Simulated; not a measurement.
The cell is the one relaxed in the Materials Project (mp-1009651), not relaxed further here; entries there can be hypothetical.

An input for CaHg₂: DFT, r2SCAN, all-electron LAPW, scalar-relativistic.

Command: `dft run input.yaml --threads 1 --pin off --max-ram 3072MiB --backend cpu --events-out ev --progress --plain --runs-dir out` The run took about 61 s on 1 thread of a shared machine.

```yaml
crystal:
  lattice:
    - [5.4058057195, 0.0, 0.0]
    - [-2.7029028597, 4.681565081, 0.0]
    - [0.0, 0.0, 3.589869]
  atoms:
    - { symbol: Ca, position: [0.0, 0.0, 0.0] }
    - { symbol: Hg, position: [0.6666666667, 0.3333333333, 0.946832] }
    - { symbol: Hg, position: [0.3333333333, 0.6666666667, 0.053168] }
kpoints:
  mp_grid: { grid: [9, 9, 11] }
  band_path:
    path:
      - [0.0, 0.0, 0.0]
      - [0.5, 0.0, 0.0]
      - [0.3333333333, 0.3333333333, 0.0]
      - [0.0, 0.0, 0.0]
      - [0.0, 0.0, 0.5]
      - [0.5, 0.0, 0.5]
      - [0.3333333333, 0.3333333333, 0.5]
      - [0.0, 0.0, 0.5]
      - [0.5, 0.0, 0.5]
    npoints: 8
scf:
  occupations: { method: fermi_dirac, width: 0.05 }
hamiltonian:
  xc: r2scan
  pseudopotentials: { kind: all_electron, lapw: { basis_error: 0.001 } }
output:
  forces: true
  stress: true
  eigenvalues: true
  populations: true
  dos: { projected: true, de: 0.2, e_range: [-14, 8] }
```

Set-up and iterations as logged by the program (the results part is left out, to be predicted):

```
Ca: projections on atomic orbitals take those of the free atom 1s2 2s2 2p6 3s2 3p6 4s2, of charge +0.00 (hamiltonian.pseudopotentials.projection_atoms)
Hg: projections on atomic orbitals take those of the free atom 1s2 2s2 2p6 3s2 3p6 3d10 4s2 4p6 4d10 4f14 5s2 5p6 5d10 6s2, of charge +0.00 (hamiltonian.pseudopotentials.projection_atoms)
LAPW: plane waves up to 7.303 Å⁻¹, error target 1.0e-3 eV per atom; small_component_spin mean_spin; Ca in spheres of 1.555 Å, 10 of its electrons in bands, Dirac shells []; Hg in spheres of 1.572 Å, 34 of its electrons in bands, Dirac shells []
Engine: dft
Pseudopotentials: kind: all_electron
Pseudopotential: Ca, LAPW, valence charge 10, Koelling and Harmon's equation, gaussian nucleus
Pseudopotential: Hg, LAPW, valence charge 34, Koelling and Harmon's equation, gaussian nucleus
Functional definition: r2SCAN
  parameter k0 = 0.174
  parameter k1 = 0.065
  parameter a1 = 4.9479
  exchange = r2scan_x(k0 = k0, k1 = k1, a1 = a1)
  correlation = r2scan_c
Crystal: 3 atoms, lattice volume = 90.851 Å³
Basis set: ecut = 203.1888305324845 eV, 597 PW (Γ), exchange–correlation at level 3
Bands: 47, of which v1, the nominal top of the filled ones, is band 39 counted from 1 (38 counted from 0)
Symmetry: 12 space group operations
Space group: P-3m1 (ITA 164), of the structure as read, at distance tolerance 4.5e-5 Å
k-points: 107 of 891
Non-local potential: Ca, projectors of the file, none
Non-local potential: Hg, projectors of the file, none
Initial density: superposition of atomic densities (chi_scale 0.1, normalization cell, long waves kept (reshape's long-wave potential 0.00 eV rms))
Initial wavefunctions: plane waves of lowest kinetic energy (no species holds an atomic orbital)
Functional: x = r2scan, c = r2scan; τ floored in thin density (d = 2e-4 eV/Å³)
iter 1 solved again at ethr=1.58e-4 eV; its pass at ethr=1.00e-1 eV (dr2=1.23e-1 eV) is discarded
SCF iter   1: F=—  HF=-1086305.675491 eV  |F-HF|=—  |Δ(HF+E_count)|=         —  Δρ=9.27e-3  dr2=1.24e-1  dr2_τ=2.27e0  ethr=1.58e-4  ⟨swp⟩=2.9  Hψ=32272  notcnv=0
SCF iter   2: F=—  HF=-1086305.790506 eV  |F-HF|=—  |Δ(HF+E_count)|=   1.15e-1  Δρ=3.71e-3  dr2=3.68e-2  dr2_τ=3.16e0  ethr=1.58e-4  ⟨swp⟩=3.0  Hψ=17326  notcnv=0
SCF iter   3: F=—  HF=-1086305.647030 eV  |F-HF|=—  |Δ(HF+E_count)|=   1.43e-1  Δρ=2.35e-3  dr2=8.79e-3  dr2_τ=3.96e-1  ethr=4.72e-5  ⟨swp⟩=3.0  Hψ=17170  notcnv=0
SCF iter   4: F=—  HF=-1086305.647205 eV  |F-HF|=—  |Δ(HF+E_count)|=         —  Δρ=1.33e-3  dr2=3.88e-3  dr2_τ=1.43e-2  ethr=1.13e-5  ⟨swp⟩=2.8  Hψ=15322  notcnv=0
the basis was enlarged: its passes take 557.5 KiB over the memory plan, 1 of 1 planned eigensolver slots
SCF iter   5: F=—  HF=-1086305.651096 eV  |F-HF|=—  |Δ(HF+E_count)|=   3.89e-3  Δρ=5.39e-4  dr2=7.25e-4  dr2_τ=1.20e-2  ethr=4.98e-6  ⟨swp⟩=3.0  Hψ=16277  notcnv=0
iter 6 solved again at ethr=1.83e-8 eV; its pass at ethr=9.30e-7 eV (dr2=1.42e-5 eV) is discarded
SCF iter   6: F=—  HF=-1086305.651714 eV  |F-HF|=—  |Δ(HF+E_count)|=   6.18e-4  Δρ=8.58e-5  dr2=1.42e-5  dr2_τ=9.01e-6  ethr=1.83e-8  ⟨swp⟩=2.0  Hψ=26310  notcnv=0
SCF iter   7: F=—  HF=-1086305.651743 eV  |F-HF|=—  |Δ(HF+E_count)|=   2.91e-5  Δρ=2.68e-5  dr2=7.93e-7  dr2_τ=6.68e-7  ethr=1.82e-8  ⟨swp⟩=3.2  Hψ=16312  notcnv=0
SCF iter   8: F=—  HF=-1086305.651746 eV  |F-HF|=—  |Δ(HF+E_count)|=   3.05e-6  Δρ=1.02e-5  dr2=1.43e-7  dr2_τ=9.24e-8  ethr=1.02e-9  ⟨swp⟩=3.2  Hψ=16642  notcnv=0
SCF iter   9: F=-1086305.651747 eV  HF=-1086305.651747 eV  |F-HF|=4.10e-8  |Δ(HF+E_count)|=   4.45e-7  Δρ=3.54e-6  dr2=1.42e-8  dr2_τ=1.42e-8  ethr=1.83e-10  ⟨swp⟩=3.2  Hψ=16671  notcnv=0
```

(1) What pressure will this run report?

(2) How large will the largest force be?

(3) Is there a band gap?

Results:

(1) -1.15 GPa (positive in compression).

(2) 0.018 eV/Å.

(3) none: bands cross the Fermi level, a metal.
